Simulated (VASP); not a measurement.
Crystal: ScAg.

```xyz
2
Lattice="3.4120 0.0000 0.0000 0.0000 3.4120 0.0000 0.0000 0.0000 3.4120" Properties=species:S:1:pos:R:3 pbc="T T T"
Ag    0.0000    0.0000    0.0000
Sc    1.7060    1.7060    1.7060
```

Program: VASP 6.6.1. Alike in all runs: no spin polarisation; cell as given. Hardware: 1 thread of Intel(R) Xeon(R) Platinum 8488C (Sapphire Rapids) (shared host).

Q: Order these runs on this cell by their wall time, lowest first.
A. task density of states; level optB86b-vdW; potentials or basis VASP PAW PBE potentials, release 54 (Ag, Sc_sv); k mesh 8 × 8 × 8; cutoff (eV) 500; smearing gaussian 0.05 eV; mesh quality not flagged
B. task band structure; level HSEsol+D4; potentials or basis VASP PAW PBE potentials, release 64 (Ag, Sc_sv); k mesh 4 × 4 × 4; cutoff (eV) 520; smearing fermi-dirac 0.02 eV; grid for exact exchange (PRECFOCK) Fast; mesh quality coarse
C. task band structure; level SCAN+D3(BJ); potentials or basis VASP PAW PBE potentials, release 64 (Ag, Sc_sv); k mesh 8 × 8 × 8; cutoff (eV) 520; smearing methfessel-paxton 0.1 eV; mesh quality not flagged
D. task single point; level RPBE; potentials or basis VASP PAW PBE potentials, release 54 (Ag, Sc_sv); k mesh 8 × 8 × 8; cutoff (eV) 520; smearing gaussian 0.1 eV; mesh quality not flagged

A: D (29 s), A (65 s), C (220 s), B (1200 s).

Caveats: some runs use coarse meshes.
